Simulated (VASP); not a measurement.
Wanted: the native input for a VASP 6.6.1 run.

```yaml
Task: single point
Functional: PBE
Potentials_or_basis: VASP PAW PBE potentials, release 64 (Fe, Si)
Cutoff: 520 eV
k_mesh: 10 × 10 × 5
Occupations: fermi-dirac, width 0.05 eV
Spin: collinear spin, ferromagnetic start
Starting_moments: "[4.5, 0.0, 0.0] μB"
Further_INCAR_settings: ALGO = Fast; EDIFF = 1e-06
```

The structure of FeSi2 (Linzhiite) lies in POSCAR:

```
FeSi2
1.0
    2.6840000000      0.0000000000      0.0000000000
    0.0000000000      2.6840000000      0.0000000000
    0.0000000000      0.0000000000      5.1280000000
Fe Si
1 2
Direct
    0.0000000000      0.0000000000      0.0000000000
    0.5000000000      0.5000000000      0.7300000000
    0.5000000000      0.5000000000      0.2700000000
```

The input as run:

INCAR

```
PREC = Accurate
ENCUT = 520
EDIFF = 1E-6
ISMEAR = -1
SIGMA = 0.05
LREAL = F
LASPH = T
NELM = 150
ALGO = Fast
ISIF = 2
LWAVE = F
LCHARG = F
ISPIN = 2
MAGMOM = 4.5 0 0
LORBIT = 11
LMAXMIX = 4
GGA = PE
```

KPOINTS

```
Automatic mesh
0
Gamma
  10 10 5
```

Potentials or basis: VASP PAW PBE potentials, release 64 (Fe, Si).

Command:

```console
$ cat potpaw_PBE.64/Fe/POTCAR potpaw_PBE.64/Si/POTCAR > POTCAR
$ mpirun -np 1 vasp_std > vasp.out
```

It gave:

```json
{
  "Pressure": "3.7 GPa",
  "Largest force": "0.479 eV/Å",
  "Band gap on the k mesh": "none (metal or under the smearing width)",
  "Net moment": "0.09 μB per cell",
  "Site moments": "Fe +0.10; Si -0.00 μB",
  "Valence electrons inside the program's atomic spheres": "Fe 7.86; Si 1.63"
}
```

Caveat: the moment fell far below its start of 4.5 μB, so a state of higher moment may lie lower in energy.

Run time: 36 s on 1 thread of Intel(R) Xeon(R) 6975P-C (Granite Rapids), with other jobs on the host, peak memory 0.18 GiB.
